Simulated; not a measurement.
NaHF2 (C2) from a database of computed structures (r2SCAN geometry), in the program:

```
Na H F
1.0
     2.47828   -2.83312   -0.02340
     2.47828    2.83312   -0.02340
    -0.53491    0.00000    3.09258
Na H F
1 1 2
Direct
  0.26069 0.73931 0.50000
  0.90293 0.09707 0.00000
  0.12855 0.28806 0.90083
  0.71194 0.87145 0.09917
```

G0W0@r2SCAN with 163 empty bands, a screening cutoff of 140 eV and a 4×4×4 mesh (PAW, contour deformation) gives 11.470 eV over the mesh points, from an r2SCAN gap of 7.553 eV; it sums over 175 bands with 159 plane waves in the screening and a wave cutoff of 500 eV. G0W0 values are finite-basis, finite-mesh values. (Simulation; spin polarisation is off.)

Q: Estimate the gap with mesh 6×6×6, empty bands 70, screening cutoff 80 eV.

A: 11.409 eV (-0.061 eV), from a Kohn-Sham gap of 7.553 eV.

Q: Estimate the gap with starting point HSE06.

A: 12.023 eV (+0.553 eV), from a Kohn-Sham gap of 9.000 eV.

Time and hardware: 3 timed runs behind this (inputs of 4 atoms) needed 2.3 to 7 min of wall time each, on 2 threads of Intel Xeon Platinum 8259CL (Skylake/Cascade Lake). The hosts were shared, and the program was a development build.
